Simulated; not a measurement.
BiSe:

```
Bi Se
1.0
     0.00000    3.22627    3.22627
     3.22627    0.00000    3.22627
     3.22627    3.22627    0.00000
Bi Se
1 1
Direct
  0.00000 0.00000 0.00000
  0.50000 0.50000 0.50000
```

Measurements of this composition are mostly on another form, of space group No. 164.

The cell isn't the ideal one: volume scaled by 1.25.

* Program: an electronic-structure code
* Task: relaxation of cell and atoms
* Functional: PBEsol
* Dispersion: D4
* Potentials or basis: all-electron LAPW, relativistic spinors
* Basis error allowed: 0.001 eV/atom
* k mesh: 6 × 6 × 6
* Occupations: gaussian, width 0.025 eV
* Spin: spin-orbit coupling, no magnetisation

At the start: volume 33.58 Å³/atom.

Task: Where does the relaxation end?

Result: Over 6 steps the energy falls by 158.6 meV/atom and the volume is 27.86 Å³/atom (-17.0 %); space group Fm-3m (No. 225, to 0.05 Å).

The path:
```csv
step,energy change (eV),largest force (eV/Å),volume (Å³)
1,0.0000,0.0000,67.16
2,-0.3030,0.0000,57.81
3,-0.3143,0.0000,54.82
4,-0.3171,0.0000,55.77
5,-0.3171,0.0000,55.71
6,-0.3171,0.0000,55.71
```

Final structure:
```cif
data_structure
_symmetry_space_group_name_H-M 'P 1'
_symmetry_Int_Tables_number 1
_cell_length_a 4.2871
_cell_length_b 4.2871
_cell_length_c 4.2871
_cell_angle_alpha 60.000
_cell_angle_beta 60.000
_cell_angle_gamma 60.000
_cell_volume 55.71
loop_
_atom_site_label
_atom_site_type_symbol
_atom_site_fract_x
_atom_site_fract_y
_atom_site_fract_z
_atom_site_occupancy
Bi1 Bi 0.00000 0.00000 0.00000 1
Se1 Se 0.50000 0.50000 0.50000 1
```

The PBEsol+D4 cell relaxation with spin-orbit coupling behind this (2 atoms in its input) took 2.6 min (wall time) on one thread of Intel Xeon Platinum 8259CL (Skylake/Cascade Lake), with a peak memory of 0.47 GiB. The command was `dft run input.yaml --threads 1 --pin off --max-ram 2560MiB --backend cpu --events-out ev --progress --plain --runs-dir out`. The host was shared with other jobs. The program was a development build.
